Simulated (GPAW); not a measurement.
The system is CaSi2.

```
Ca Si
1.0
     3.85000    0.00000    0.00000
    -1.92500    3.33420    0.00000
     0.00000    0.00000    5.20000
Ca Si
1 2
Direct
  0.00000 0.00000 0.00000
  0.66667 0.33333 0.60000
  0.33333 0.66667 0.40000
```

Measurements of this composition are mostly on another form, of space group No. 166.

```yaml
Program: GPAW 26.7.0
Task: single point
Functional: PBE
Potentials_or_basis: GPAW PAW data sets (gpaw-data 1.2.1)
Cutoff: 600 eV
Basis: pw
k_mesh: 8 × 8 × 5
Occupations: fermi-dirac, width 0.05 eV
Spin: no spin polarisation
```

On this cell: pressure -1.0 GPa; largest force 0.851 eV/Å; band gap on the k mesh none (metal or under the smearing width).

The same run follows on a disturbed copy (atoms moved at random, drawn with an rms of 0.05 Å):

```
CELL_PARAMETERS angstrom
3.85000 0.00000 0.00000
-1.92500 3.33420 0.00000
0.00000 0.00000 5.20000
ATOMIC_POSITIONS crystal
Ca 0.99296 0.99905 0.99563
Si 0.67185 0.35331 0.60128
Si 0.33865 0.66323 0.39465
```

Problem. What does the disturbed cell give?

Solution. The energy (extrapolated to zero smearing) moves by +21.8 meV/atom; pressure -0.9 GPa; largest force 1.251 eV/Å; band gap on the k mesh none (metal or under the smearing width).

Forces in eV/Å, atoms in the order of the input:
```
Ca   0.069  0.091  0.041
Si   0.345 -0.593 -1.046
Si  -0.414  0.502  1.006
```

Stress tensor (GPa, compression positive):
```
 0.73 -0.17  0.56
-0.17  0.38 -0.65
 0.56 -0.65 -3.77
```

Cost: of two timed runs behind this (PBE single point; inputs of 3 atoms), the shorter took 26 s of wall time and the longer 1.8 min, on one thread of Arm Neoverse V2. The hosts were shared with other jobs, which can slow a run.
